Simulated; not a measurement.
## Calculated field gradients at the nuclei for RbAlCl₄

The cell is a Materials Project structure (computed, not necessarily an observed phase).

Space group Pnma (No. 62); a = 11.2379, b = 7.0391, c = 9.2777 Å.

| site | Wyckoff | site symmetry | x | y | z |
| --- | --- | --- | --- | --- | --- |
| Rb | 4c | .m. | 0.1812 | 0.2500 | 0.6611 |
| Al | 4c | .m. | 0.0633 | 0.2500 | 0.1917 |
| Cl9 | 4c | .m. | 0.3902 | 0.2500 | 0.4030 |
| Cl13 | 4c | .m. | 0.2028 | 0.2500 | 0.0353 |
| Cl17 | 8d | 1 | 0.0824 | 0.0027 | 0.3254 |

One atom of each set is listed.

Computed with an electronic-structure code: DFT, PBE, plane waves and PAW, scalar-relativistic, 420 eV cutoff, Γ-centred 3×4×3 k-points, Fermi–Dirac smearing 0.02 eV.

C_Q = eQV_zz/h, which is 24.18 MHz for Q = 1 b and V_zz = 10²¹ V/m²; η = (V_xx − V_yy)/V_zz. ν_Q = 3|C_Q|/[2I(2I − 1)].

⁸⁷Rb: I = 3/2, Q = 133.5 mb; 27Al: I = 5/2, Q = 146.6 mb; 37Cl: I = 3/2, Q = -63.93 mb. Q values from Pyykkö, Mol. Phys. 116, 1328 (2018).

(1) What field gradients does the calculation give at each kind of site?

## Answers

(1) 

```json
{"site": "Rb", "atoms": "4", "first shell": "12 Cl at 3.35–4.25 Å", "C_Q (MHz)": "-3.91", "η": "0.87", "ν_Q (MHz)": "1.96"}
{"site": "Al", "atoms": "4", "first shell": "4 Cl at 2.13–2.15 Å", "C_Q (MHz)": "-1.33", "η": "0.31", "ν_Q (MHz)": "0.199"}
{"site": "Cl9", "atoms": "4", "first shell": "1 Al at 2.13 Å", "C_Q (MHz)": "-19.7", "η": "0.03", "ν_Q (MHz)": "9.86"}
{"site": "Cl13", "atoms": "4", "first shell": "1 Al at 2.14 Å", "C_Q (MHz)": "-18.6", "η": "0.04", "ν_Q (MHz)": "9.30"}
{"site": "Cl17", "atoms": "8", "first shell": "1 Al at 2.15 Å", "C_Q (MHz)": "-17.4", "η": "0.02", "ν_Q (MHz)": "8.69"}
```

At Cl9, Cl13 and Cl17 V_zz points along its bond to Al (within 1°) in each case.

Without spin–orbit coupling (the program notes it for Rb) the gradients can shift by some per cent, and by up to a factor of two, as the program warns.

The run took 2 min of wall time (2 min of CPU time) and 1.2 GiB at its peak, on 1 thread of Arm Neoverse V1 (aarch64; 8 cores open to the job, memory cap 2.5 GiB, no GPU), a shared host with a load of 0.6 a core.
